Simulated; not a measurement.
Two structures of Bi$_{2}$Pd under several functionals

Plane-wave DFT with scalar-relativistic PAW potentials (420 eV, r2SCAN 500 eV). Each structure was relaxed within its symmetry at each level.
A. C2/m, 6 atoms in the computed cell, a = 12.576 Å, b = 4.208 Å, c = 5.629 Å, β = 103.1°; sites (symmetry × multiplicity) Bi m × 4 + m × 4, Pd m × 4
B. I4/mmm, 3 atoms in the computed cell, a = 3.330 Å, c = 12.703 Å; sites (symmetry × multiplicity) Bi 4mm × 4, Pd 4/mmm × 2
(cells at LDA)

Problem. Does the choice of functional change which is lower?

Solution.
| level | E(B) − E(A) (meV/atom) | V(A) (Å³/atom) | V(B) (Å³/atom) |
| --- | --- | --- | --- |
| LDA | 42 | 24.18 | 23.48 |
| PBEsol | 31 | 24.82 | 24.08 |
| r2SCAN | 45 | 25.69 | 25.24 |
| PBE | 29.0 | 26.20 | 25.51 |

No: at every level A is lower; the difference varies by 16 meV/atom between levels.

Spin–orbit coupling is left out, which can shift energies with elements as heavy as these. For Tl, Pb and Bi spin-orbit coupling shifts energies too.

Timing: 8 timed runs behind this (inputs of 3 to 6 atoms) took 3.5 to 41 min of wall time each (median 11 min), on 1 to 2 threads of various AMD EPYC, Arm Neoverse and Intel Xeon processors. The hosts were shared, so the times are rough. The program was a development build.
